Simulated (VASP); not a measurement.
# MgSe (F-43m) in VASP: notebook

The runs below take MgSe through single point, with PBE.

Everything below comes from runs of VASP 6.6.1. Logs are shortened: lines on timing, memory, paths and dates and some standing lists are left out, and cuts for length are marked.

## 1. The structure

It takes space group F-43m (No. 216, cubic). The conventional cell has a = 5.938 Å, b = 5.938 Å, c = 5.938 Å, α = 90.00°, β = 90.00°, γ = 90.00°. Se (site symmetry -43m) is surrounded by 4 Mg at 2.57 Å. Around Mg (site symmetry -43m) lie 4 Se at 2.57 Å.

The cell comes from a database or a generator and needn't be the stable form of this composition.

## 2. Single point, PBE

INCAR reads:

```
SYSTEM = MgSe
  PREC = Accurate
  ENCUT = 460
  EDIFF = 1E-5
  ISMEAR = 0
  SIGMA = 0.05
  LREAL = .False.
  LASPH = .True.
  NELM = 100
  ALGO = Normal
  ISIF = 2
  LWAVE = .False.
  LCHARG = .False.
  GGA = PE
  ADDGRID = .False.
```

KPOINTS reads:

```
Automatic mesh
0
Gamma
  5 5 5
  0 0 0
```

POSCAR reads:

```
MgSe
1.0
    0.0000000000      2.9689276942      2.9689276942
    2.9689276942      0.0000000000      2.9689276942
    2.9689276942      2.9689276942      0.0000000000
Se Mg
1 1
Direct
    0.7640400000      0.7256430000      0.7581020000
    0.0099630000     -0.0140250000     -0.0074410000
```

Potentials or basis: VASP PAW PBE potentials, release 64 (Se, Mg).

The run is started by

```
> cat potpaw_PBE.64/Se/POTCAR potpaw_PBE.64/Mg/POTCAR > POTCAR
> mpirun -np 1 vasp_std > vasp.out
```

OUTCAR:

```text
SYSTEM = MgSe
   PREC = Accurate
   ENCUT = 460
   EDIFF = 1E-5
   ISMEAR = 0
   LREAL = .False.
   LASPH = .True.
   NELM = 100
   ISIF = 2
   GGA = PE

 Found     63 irreducible k-points:

 Following reciprocal coordinates:
            Coordinates               Weight
  0.000000  0.000000  0.000000      1.000000
  0.200000  0.000000  0.000000      2.000000
  0.000000  0.200000  0.000000      2.000000
  0.000000  0.000000  0.200000      2.000000
  0.200000  0.200000  0.200000      2.000000
  0.400000  0.000000  0.000000      2.000000
   k-points           NKPTS =     63   k-points in BZ     NKDIM =     63   number of bands    NBANDS=      8
   number of dos      NEDOS =    301   number of ions     NIONS =      2
   total plane-waves  NPLWV =  27000
   dimension x,y,z NGX =    30 NGY =   30 NGZ =   30
   dimension x,y,z NGXF=    60 NGYF=   60 NGZF=   60
   ions per type =               1   1
   NGX,Y,Z   is equivalent  to a cutoff of  11.88, 11.88, 11.88 a.u.
   NGXF,Y,Z  is equivalent  to a cutoff of  23.76, 23.76, 23.76 a.u.
 SYSTEM =  MgSe
   PREC   = accura    normal or accurate (medium, high low for compatibility)
   ISTART =      0    job   : 0-new  1-cont  2-samecut
   ICHARG =      2    charge: 1-file 2-atom 10-const
   ISPIN  =      1    spin polarized calculation?
   LNONCOLLINEAR =      F non collinear calculations
   LSORBIT =      F    spin-orbit coupling
   LASPH  =      T    aspherical Exc in radial PAW
   ENCUT  =  460.0 eV  33.81 Ry    5.81 a.u.   7.34  7.34  7.34*2*pi/ulx,y,z
   NELM   =    100;   NELMIN=  2; NELMDL= -5     # of ELM steps
   EDIFF  = 0.1E-04   stopping-criterion for ELM
   LREAL  =      F    real-space projection
   EDIFFG = 0.1E-03   stopping-criterion for IOM
   NSW    =      0    number of steps for IOM
   IBRION =     -1    ionic relax: 0-MD 1-quasi-New 2-CG
   NFREE  =      0    steps in history (QN), initial steepest desc. (CG)
   ISIF   =      2    stress and relaxation
   ISYM   =      2    0-nonsym 1-usesym 2-fastsym
   POTIM  = 0.5000    time-step for ionic-motion
   TEBEG  =    0.0;   TEEND  =   0.0 temperature during run
   PSTRESS=    0.0 pullay stress
   NELECT =       8.0000    total number of electrons
   NUPDOWN=      -1.0000    fix difference up-down
   EMIN   =  10.00;   EMAX   =-10.00  energy-range for DOS
   EFERMI =   0.00;   METHOD = LEGACY
   ISMEAR =     0;   SIGMA  =   0.05  broadening in eV -4-tet -1-fermi 0-gaus
   EFERMI_NEDOS =   21; number of points for ismear=-14 and -15
   IALGO  =     38    algorithm
   IMIX   =      4    mixing-type and parameters
     AMIX     =   0.40;   BMIX     =  1.00
     AMIX_MAG =   1.60;   BMIX_MAG =  1.00
  volume/ion in A,a.u.               =      26.17       176.60
  Fermi-wavevector in a.u.,A,eV,Ry     =   0.875310  1.654096 10.424342  0.766168
  Thomas-Fermi vector in A             =   1.994963
   LORBIT       =      0    0 simple, 1 ext, 2 COOP (PROOUT), +10 PAW based schemes
   GGA     = PE    functional components
   LHFCALC =     F    Hartree Fock is set to
   AEXX    =    0.0000 exact exchange contribution
   IVDW    =     0    specifies the selected vdW correction
   LEPSILON=     F    determine dielectric tensor
   LRPA    =     F    only Hartree local field effects (RPA)
 non-spin polarized calculation
 Gauss-broadening in eV      SIGMA  =   0.05
  energy-cutoff  :      460.00
  volume of cell :       52.34
 maximum number of plane-waves:      1211
 NGX is ok and might be reduce to    30
   NGX = 15   NGY = 15   NGZ = 15

 number of electron       8.0000000 magnetization

 Free energy of the ion-electron system (eV)
  ---------------------------------------------------
  ext. energy  EPLUGINS =         0.00000000
  ---------------------------------------------------
  free energy    TOTEN  =        -7.49944549 eV

  energy without entropy =       -7.49944549  energy(sigma->0) =       -7.49944549

 E-fermi :   1.0464     XC(G=0):  -8.1978

 val. band max:        0.7826565253   @ k =   0.0000   0.0000   0.0000
 cond. band min:       3.3565769495   @ k =   0.0000   0.0000   0.0000
 fundamental gap:      2.5739204242
 Fermi energy:         1.0464274877

 k-point     1 :       0.0000    0.0000    0.0000
  band No.  band energies     occupation
      1     -10.9165      2.00000
      2       0.6236      2.00000
      3       0.6901      2.00000
      4       0.7827      2.00000
      5       3.3566      0.00000
      6       7.8089      0.00000
      7       7.8248      0.00000
      8       7.8422      0.00000

 k-point     2 :       0.2000    0.0000    0.0000
  band No.  band energies     occupation
      1     -10.7394      2.00000
      2      -0.7964      2.00000
      3       0.4865      2.00000
      4       0.6165      2.00000
      5       4.6659      0.00000
      6       7.6748      0.00000
      7       8.0612      0.00000
      8       8.1592      0.00000

 k-point     3 :       0.0000    0.2000    0.0000
  band No.  band energies     occupation
      1     -10.7377      2.00000
      2      -0.8544      2.00000
      3       0.5326      2.00000
      4       0.6370      2.00000
      5       4.6665      0.00000
      6       7.6777      0.00000
      7       8.0907      0.00000
      8       8.1791      0.00000

 k-point     4 :       0.0000    0.0000    0.2000
  band No.  band energies     occupation
      1     -10.7407      2.00000
      2      -0.7494      2.00000
      3       0.4883      2.00000
      4       0.5607      2.00000
      5       4.6653      0.00000
      6       7.6831      0.00000
      7       8.0561      0.00000
      8       8.1149      0.00000

 k-point     5 :       0.2000    0.2000    0.2000
  band No.  band energies     occupation
      1     -10.7379      2.00000
      2      -0.8503      2.00000
      3       0.5279      2.00000
      4       0.6369      2.00000
      5       4.6665      0.00000
      6       7.6770      0.00000
      7       8.0867      0.00000
      8       8.1799      0.00000

 k-point     6 :       0.4000    0.0000    0.0000
  band No.  band energies     occupation
      1     -10.4163      2.00000
      2      -2.2874      2.00000
      3       0.2906      2.00000
      4       0.4189      2.00000
      5       4.9632      0.00000
      6       7.6570      0.00000
      7       7.7995      0.00000
      8       8.7455      0.00000

 [... further k-points ...]

------------------------ aborting loop because EDIFF is reached ----------------------------------------

  FORCE on cell =-STRESS in cart. coord.  units (eV):
  Direction    XX          YY          ZZ          XY          YZ          ZX
  --------------------------------------------------------------------------------------
  -------------------------------------------------------------------------------------
  Total        0.4753493      0.4474031      0.4743935     -0.0981786      0.0771259      0.3427873
  in kB       14.5510587     13.6955888     14.5218010     -3.0053735      2.3609242     10.4931631
  external PRESSURE =      14.2561495 kB  Pullay stress =       0.0000000 kB

 VOLUME and BASIS-vectors are now :
 -----------------------------------------------------------------------------
  energy-cutoff  :      460.00
  volume of cell :       52.34
      direct lattice vectors                 reciprocal lattice vectors
     0.000000000  2.968927694  2.968927694    -0.168410972  0.168410972  0.168410972
     2.968927694  0.000000000  2.968927694     0.168410972 -0.168410972  0.168410972
     2.968927694  2.968927694  0.000000000     0.168410972  0.168410972 -0.168410972

 POSITION                                       TOTAL-FORCE (eV/Angst)
 -----------------------------------------------------------------------------------
      4.40513      4.51913      4.42276        -0.061609     -0.292805      0.080615
      5.87412      2.97642      2.95687         0.061609      0.292805     -0.080615
 -----------------------------------------------------------------------------------
    total drift:                               -0.000031     -0.000043      0.000040

  FREE ENERGIE OF THE ION-ELECTRON SYSTEM (eV)
  ---------------------------------------------------
  free  energy   TOTEN  =        -7.4994454914 eV

  energy  without entropy=       -7.4994454914  energy(sigma->0) =       -7.49944549
```

It took 9.5 s on 1 thread of Intel Xeon 6975P-C (Granite Rapids), shared host; peak memory 0.18 GiB.

These settings aren't checked as converged: the numbers below hold their error.

Results:

```
Free energy            : -7.4994 eV
Pressure               : 1.4 GPa
Largest force          : 0.310 eV/Å
Band gap on the k mesh : 2.57 eV, direct
```

## 3. Single point, PBE

INCAR: that of step 2 with these lines changed.

```diff
@@ -3,3 +3,3 @@
   ENCUT = 460
-  EDIFF = 1E-5
+  EDIFF = 1E-6
   ISMEAR = 0
@@ -14,2 +14,2 @@
   GGA = PE
-  ADDGRID = .False.
+  ADDGRID = .True.
```

KPOINTS is that of step 2.

POSCAR reads:

```
MgSe
1.0
    0.0000000000      2.9689276942      2.9689276942
    2.9689276942      0.0000000000      2.9689276942
    2.9689276942      2.9689276942      0.0000000000
Se Mg
1 1
Direct
    0.7500000000      0.7500000000      0.7500000000
    0.0000000000      0.0000000000      0.0000000000
```

Potentials or basis: VASP PAW PBE potentials, release 64 (Se, Mg).

The run is started by

```
> cat potpaw_PBE.64/Se/POTCAR potpaw_PBE.64/Mg/POTCAR > POTCAR
> mpirun -np 1 vasp_std > vasp.out
```

OUTCAR:

```text
SYSTEM = MgSe
   PREC = Accurate
   ENCUT = 460
   EDIFF = 1E-6
   ISMEAR = 0
   LREAL = .False.
   LASPH = .True.
   NELM = 100
   ISIF = 2
   GGA = PE

 Found     10 irreducible k-points:

 Following reciprocal coordinates:
            Coordinates               Weight
  0.000000  0.000000  0.000000      1.000000
  0.200000  0.000000  0.000000      8.000000
  0.400000  0.000000  0.000000      8.000000
  0.200000  0.200000  0.000000      6.000000
  0.400000  0.200000  0.000000     24.000000
 -0.400000  0.200000  0.000000     24.000000
   k-points           NKPTS =     10   k-points in BZ     NKDIM =     10   number of bands    NBANDS=      8
   number of dos      NEDOS =    301   number of ions     NIONS =      2
   total plane-waves  NPLWV =  27000
   dimension x,y,z NGX =    30 NGY =   30 NGZ =   30
   dimension x,y,z NGXF=    60 NGYF=   60 NGZF=   60
   ions per type =               1   1
   NGX,Y,Z   is equivalent  to a cutoff of  11.88, 11.88, 11.88 a.u.
   NGXF,Y,Z  is equivalent  to a cutoff of  23.76, 23.76, 23.76 a.u.
 SYSTEM =  MgSe
   PREC   = accura    normal or accurate (medium, high low for compatibility)
   ISTART =      0    job   : 0-new  1-cont  2-samecut
   ICHARG =      2    charge: 1-file 2-atom 10-const
   ISPIN  =      1    spin polarized calculation?
   LNONCOLLINEAR =      F non collinear calculations
   LSORBIT =      F    spin-orbit coupling
   LASPH  =      T    aspherical Exc in radial PAW
[... 63 lines left out ...]
      3       0.6997      2.00000
      4       0.6997      2.00000
      5       3.3581      0.00000
      6       7.8229      0.00000
      7       7.8229      0.00000
      8       7.8229      0.00000
[... 45 lines left out ...]
 k-point     6 :      -0.4000    0.2000    0.0000
  band No.  band energies     occupation
      1     -10.2786      2.00000
      2      -2.2108      2.00000
      3      -0.6731      2.00000
      4       0.1468      2.00000
      5       5.8074      0.00000
      6       6.9594      0.00000
      7       8.5371      0.00000
      8       9.1115      0.00000

 [... further k-points ...]

------------------------ aborting loop because EDIFF is reached ----------------------------------------

  FORCE on cell =-STRESS in cart. coord.  units (eV):
  Direction    XX          YY          ZZ          XY          YZ          ZX
  --------------------------------------------------------------------------------------
  -------------------------------------------------------------------------------------
  Total        0.4409418      0.4409418      0.4409418      0.0000000      0.0000000     -0.0000000
  in kB       13.4978000     13.4978000     13.4978000      0.0000000      0.0000000     -0.0000000
  external PRESSURE =      13.4978000 kB  Pullay stress =       0.0000000 kB

 VOLUME and BASIS-vectors are now :
 -----------------------------------------------------------------------------
  energy-cutoff  :      460.00
  volume of cell :       52.34
      direct lattice vectors                 reciprocal lattice vectors
     0.000000000  2.968927694  2.968927694    -0.168410972  0.168410972  0.168410972
     2.968927694  0.000000000  2.968927694     0.168410972 -0.168410972  0.168410972
     2.968927694  2.968927694  0.000000000     0.168410972  0.168410972 -0.168410972

 POSITION                                       TOTAL-FORCE (eV/Angst)
 -----------------------------------------------------------------------------------
      4.45339      4.45339      4.45339         0.000000      0.000000      0.000000
      0.00000      0.00000      0.00000        -0.000000     -0.000000     -0.000000
 -----------------------------------------------------------------------------------
    total drift:                                0.000001      0.000001      0.000001

  FREE ENERGIE OF THE ION-ELECTRON SYSTEM (eV)
  ---------------------------------------------------
  free  energy   TOTEN  =        -7.5093327087 eV

  energy  without entropy=       -7.5093327087  energy(sigma->0) =       -7.50933271
```

It took 6.5 s on 1 thread of Intel Xeon 6975P-C (Granite Rapids), shared host; peak memory 0.23 GiB.

These settings aren't checked as converged: the numbers below hold their error.

What came out:

```
Free energy            : -7.5093 eV
Pressure               : 1.3 GPa
Band gap on the k mesh : 2.66 eV, direct
```

## 4. Single point, PBE

INCAR is that of step 3.

KPOINTS is that of step 3.

POSCAR reads:

```
MgSe
1.0
    0.0000000000      2.9689276942      2.9689276942
    2.9689276942      0.0000000000      2.9689276942
    2.9689276942      2.9689276942      0.0000000000
Se Mg
1 1
Direct
    0.7640400000      0.7256430000      0.7581020000
    0.0099630000     -0.0140250000     -0.0074410000
```

Potentials or basis: VASP PAW PBE potentials, release 64 (Se, Mg).

The run is started by

```
> cat potpaw_PBE.64/Se/POTCAR potpaw_PBE.64/Mg/POTCAR > POTCAR
> mpirun -np 1 vasp_std > vasp.out
```

OUTCAR:

```text
SYSTEM = MgSe
   PREC = Accurate
   ENCUT = 460
   EDIFF = 1E-6
   ISMEAR = 0
   LREAL = .False.
   LASPH = .True.
   NELM = 100
   ISIF = 2
   GGA = PE

 Found     63 irreducible k-points:

 Following reciprocal coordinates:
            Coordinates               Weight
  0.000000  0.000000  0.000000      1.000000
  0.200000  0.000000  0.000000      2.000000
  0.000000  0.200000  0.000000      2.000000
  0.000000  0.000000  0.200000      2.000000
  0.200000  0.200000  0.200000      2.000000
  0.400000  0.000000  0.000000      2.000000
   k-points           NKPTS =     63   k-points in BZ     NKDIM =     63   number of bands    NBANDS=      8
[... 146 lines left out ...]
  --------------------------------------------------------------------------------------
  -------------------------------------------------------------------------------------
  Total        0.4736335      0.4457178      0.4726941     -0.0981626      0.0770602      0.3427358
  in kB       14.4985347     13.6439993     14.4697790     -3.0048842      2.3589125     10.4915858
  external PRESSURE =      14.2041043 kB  Pullay stress =       0.0000000 kB

 VOLUME and BASIS-vectors are now :
 -----------------------------------------------------------------------------
  energy-cutoff  :      460.00
  volume of cell :       52.34
      direct lattice vectors                 reciprocal lattice vectors
     0.000000000  2.968927694  2.968927694    -0.168410972  0.168410972  0.168410972
     2.968927694  0.000000000  2.968927694     0.168410972 -0.168410972  0.168410972
     2.968927694  2.968927694  0.000000000     0.168410972  0.168410972 -0.168410972

 POSITION                                       TOTAL-FORCE (eV/Angst)
 -----------------------------------------------------------------------------------
      4.40513      4.51913      4.42276        -0.061592     -0.292775      0.080596
      5.87412      2.97642      2.95687         0.061592      0.292775     -0.080596
 -----------------------------------------------------------------------------------
    total drift:                                0.000002      0.000007      0.000004

  FREE ENERGIE OF THE ION-ELECTRON SYSTEM (eV)
  ---------------------------------------------------
  free  energy   TOTEN  =        -7.4994456468 eV

  energy  without entropy=       -7.4994456468  energy(sigma->0) =       -7.49944565
```

stdout:

```text
POSCAR found type information on POSCAR SeMg
 POSCAR found :  2 types and       2 ions
 scaLAPACK will be used
 LDA part: xc-table for (Slater+PW92), standard interpolation
 POSCAR, INCAR and KPOINTS ok, starting setup
 FFT: planning ... GRIDC
 FFT: planning ... GRID_SOFT
 FFT: planning ... GRID
 WAVECAR not read
 entering main loop
```

Wall time 13 s (1 thread of Intel Xeon 6975P-C (Granite Rapids), shared host); peak memory 0.26 GiB.

The run converged, but some of its settings lie outside the range that counts as converged, so its numbers aren't taken as properties of the crystal.

Results:

- Free energy: -7.4994 eV
- Pressure: 1.4 GPa
- Largest force: 0.310 eV/Å
- Band gap on the k mesh: 2.57 eV, direct

## 5. Single point, PBE

INCAR: that of step 4 with these lines changed.

```diff
@@ -7,3 +7,3 @@
   LREAL = .False.
-  LASPH = .True.
+  LASPH = .False.
   NELM = 100
@@ -14,2 +14,2 @@
   GGA = PE
-  ADDGRID = .True.
+  ADDGRID = .False.
```

KPOINTS is that of step 4.

POSCAR reads:

```
MgSe
1.0
    0.0000000000      2.9689276942      2.9689276942
    2.9689276942      0.0000000000      2.9689276942
    2.9689276942      2.9689276942      0.0000000000
Se Mg
1 1
Direct
    0.7500000000      0.7500000000      0.7500000000
    0.0000000000      0.0000000000      0.0000000000
```

The run is started by

```
> cat potpaw_PBE.64/Se/POTCAR potpaw_PBE.64/Mg/POTCAR > POTCAR
> mpirun -np 1 vasp_std > vasp.out
```

Run time: 2.7 s. Hardware: 1 thread of Intel Xeon 6975P-C (Granite Rapids), shared host; peak memory 0.16 GiB.

The run converged, but some of its settings lie outside the range that counts as converged, so its numbers aren't taken as properties of the crystal.

What came out:

```
Free energy            : -7.5088 eV
Pressure               : 1.4 GPa
Band gap on the k mesh : 2.66 eV, direct
```

## 6. Single point, PBE

INCAR is that of step 5.

KPOINTS is that of step 5.

POSCAR reads:

```
MgSe
1.0
    0.0000000000      2.9689276942      2.9689276942
    2.9689276942      0.0000000000      2.9689276942
    2.9689276942      2.9689276942      0.0000000000
Se Mg
1 1
Direct
    0.7640400000      0.7256430000      0.7581020000
    0.0099630000     -0.0140250000     -0.0074410000
```

Potentials or basis: VASP PAW PBE potentials, release 64 (Se, Mg).

The run is started by

```
> cat potpaw_PBE.64/Se/POTCAR potpaw_PBE.64/Mg/POTCAR > POTCAR
> mpirun -np 1 vasp_std > vasp.out
```

Wall time 9.3 s (1 thread of Intel Xeon 6975P-C (Granite Rapids), shared host); peak memory 0.17 GiB.

These settings aren't checked as converged: the numbers below hold their error.

Results:

```
Free energy            : -7.4989 eV
Pressure               : 1.4 GPa
Largest force          : 0.310 eV/Å
Band gap on the k mesh : 2.57 eV, direct
```

## 7. The reference run

An earlier run on the cell as given: functional PBE; potentials or basis VASP PAW PBE potentials, release 64 (Se, Mg); cutoff 520 eV; k mesh 8 × 8 × 8; occupations fermi-dirac, width 0.05 eV; no spin polarisation.

- Pressure: 1.3 GPa
- Band gap on the k mesh: 2.66 eV, direct
